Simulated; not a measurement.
# AgCl: the change of pressure with volume scale

Periodic Kohn-Sham DFT of a crystal at fixed atoms, scaled to volume_scale times the given cell; pressure positive in compression, energy less spherical unpolarised free atoms, largest_vzz the field gradient of largest size among the nuclei. The results are calculated, by an electronic-structure code.

The cell before it is scaled or strained (space group Cmcm, No. 63):
```
cell vectors (Å)
   1.8709    -5.5566     0.0000
   1.8709     5.5566     0.0000
   0.0000     0.0000     3.9240
atoms (fractions of the cell vectors)
Ag  0.39656  0.60344  0.75000
Ag  0.60344  0.39656  0.25000
Cl  0.86545  0.13455  0.25000
Cl  0.13455  0.86545  0.75000
```

Settings of every row: method all-electron PAW; functional PBEsol; relativity scalar; k mesh 9x9x8; filling fermi-dirac; smearing width 0.03 eV; nucleus gaussian.

Atom start moment: 0 on all atoms.

Limits: field gradient without spin-orbit coupling on heavy atoms; small gap, it may come from the mesh; the cell comes from a prototype or a list of computed structures and needn't be the stable phase.

| row | volume scale | V (Å³/atom) | pressure (GPa) | largest V_zz (1e21 V/m^2) |
| --- | --- | --- | --- | --- |
| 1 | 0.94 | 19.173 | 0.577 | -5.592 |
| 2 | 0.96 | 19.581 | -0.734 | -5.591 |
| 3 | 0.98 | 19.989 | ? | ? |
| 4 | 0.99 | 20.193 | -2.398 | -5.587 |
| 5 | 1 | 20.397 | -2.882 | -5.585 |
| 6 | 1.01 | 20.601 | -3.334 | -5.583 |
| 7 | 1.02 | 20.805 | -3.756 | -5.581 |
| 8 | 1.04 | 21.213 | -4.517 | -5.575 |
| 9 | 1.06 | 21.62 | -5.179 | -5.569 |

Question: what pressure should row 3 give?

Worked fit of pressure. Take u = (V_r/V)^(2/3) − 1 with V_r = 20.499 Å³ an atom, which is twice the finite (Eulerian) strain; such expansions in the strain, on which the Birch-Murnaghan equation of state is built, carry the rest volume and the bulk modulus. The shown rows have u = 0.04559, 0.03102, 0.01008, 0.00333, -0.0033, -0.00983, -0.02257, -0.03487. Least squares give pressure = −3.1118 + 68.085 × u + 265.04 × u² + 358 × u³ GPa; a parabola predicts inner rows, each left out in turn, worse (root mean square 0.0055 against 0.00047 GPa). The rows lie off it by 0.000, 0.000, 0.000, 0.000, 0.000, 0.000, 0.001, 0.000. The pressure vanishes at u = 0.0394, or V = 19.35 Å³ an atom, and there the bulk modulus at fixed shape and fractions is B = −V dP/dV = (2/3)(1 + u) dP/du = 62.8 GPa. Letting shape and atoms relax would as a rule lower it, by much in layered, chain or molecular crystals. The withheld row has u = 0.01694, so the fit gives −3.1118 + 68.085 × (0.01694) + 265.04 × (0.01694)² + 358 × (0.01694)³ = -1.881 GPa.

The calculation gave -1.88 GPa. The fit lies 0.001 GPa (0.017 % of the column's range) below it, one unit of the last digit.

The other values of row 3: largest V_zz -5.589 1e21 V/m^2.

Cost: 9 timed runs behind this (inputs of 4 atoms) needed 31 to 44 s of wall time each (median 33 s), on one thread of Arm Neoverse V1 or Intel Xeon Platinum 8375C (Ice Lake). Launch command: `dft run input.yaml --threads 1 --pin off --max-ram 6144MiB --backend cpu --events-out ev --progress --plain --runs-dir out`. The hosts were shared with other jobs. The program was a development build.
